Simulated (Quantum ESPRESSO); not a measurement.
Crystal: KNbO3.

```xyz
5
Lattice="3.9960 0.0000 0.0000 0.0000 3.9960 0.0000 0.0000 0.0000 4.0630" Properties=species:S:1:pos:R:3 pbc="T T T"
Nb    1.9980    1.9980    2.0315
K     0.0000    0.0000    0.0731
O     0.0000    1.9980    2.1940
O     1.9980    0.0000    2.1940
O     1.9980    1.9980    0.1788
```

Measurements of this composition are mostly on another form, of space group No. 38.

* Program: Quantum ESPRESSO 7.5
* Task: Hubbard U by linear response
* Functional: LDA
* Potentials or basis: PseudoDojo 0.4.1 SR LDA standard
* Cutoff: 1143 eV
* Density cutoff: 4572 eV
* k mesh: 4 × 4 × 4
* Occupations: fermi-dirac, width 0.05 eV
* Spin: no spin polarisation
* Hubbard terms: Nb d U = 0.0001 eV
* Start of the occupations: default
* Hubbard projectors: atomic
* Form of the LDA correlation: PW92
* Mixing beta: 0.3
* Most SCF iterations: 120
* SCF threshold: 1e-09 Ry
* q mesh: 2 × 2 × 2

The first run showed a gap, so the response started from a second, tighter run with fixed occupations.

Problem. What Hubbard parameters does linear response give?

Solution. U = 2.45 eV on Nb 4d. The values belong to these projectors, potentials and this ground state, and don't carry over to other codes.

Hubbard U from linear response:
```csv
site,manifold,U (eV)
1,Nb-4d,2.45
```
On the first site the bare response is -0.515 and the screened one -0.228 eV⁻¹.

Eigenvalues of the final occupation matrices:
```csv
site,spin,trace,eigenvalues
Nb 1 4d,each,2.69,0.48 0.50 0.50 0.61 0.61
```

The Quantum ESPRESSO run behind this (5 atoms in its input) took 23 min of wall time on one thread of Arm Neoverse V1. The host was shared with other jobs.
